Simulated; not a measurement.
All numbers below come from an electronic-structure code, DFT PBE, scalar-relativistic, plane waves, PAW. All cells share a 420 eV cutoff and Γ-centred k meshes spaced at most about 0.3 Å⁻¹ (about 0.25 or finer for metals, 2π included). No spin polarisation.

Temperature and zero-point effects are left out.

Task: Which of these relaxed structures of Na₂Tl is the lowest in energy?
A.

Space group I4/mmm (No. 139). a = 4.065 Å, b = 4.065 Å, c = 11.028 Å, α = 90.00°, β = 90.00°, γ = 90.00°
```json
{"atom": "Na", "site": "4e", "symmetry": "4mm", "x": "0.5000", "y": "0.5000", "z": "0.1588"}
{"atom": "Tl", "site": "2a", "symmetry": "4/mmm", "x": "0.0000", "y": "0.0000", "z": "0.0000"}
```

B.

Space group P4/mmm (No. 123). a = 5.755 Å, b = 5.755 Å, c = 3.317 Å, α = 90.00°, β = 90.00°, γ = 90.00°
| atom | site | symmetry | x | y | z |
| --- | --- | --- | --- | --- | --- |
| Na | 2e | mmm. | 0.0000 | 0.5000 | 0.5000 |
| Tl | 1a | 4/mmm | 0.0000 | 0.0000 | 0.0000 |

Result: A. The other, B, lies 58 meV/atom higher. Forms: A MoSi2 (C11b) type, I4/mmm; B P4/mmm. Counting all near atoms (those within 1.25 times the shortest distance at each site; a plus sign parts nearer from farther groups): A has Na 14, Tl 8+6; B has Na 6+4, Tl 10. Both come from invented guesses. The lowest form computed isn't among them: it has space group C222_1 (No. 20), 31.4 Å³/atom, is reached from a Materials Project cell and lies 22 meV/atom below the best shown.

These runs have no spin–orbit coupling, which can matter for Tl. Cells relaxed within their symmetry can be saddle points. Some candidate types were left out of the draw beforehand, so a known form may be missing.
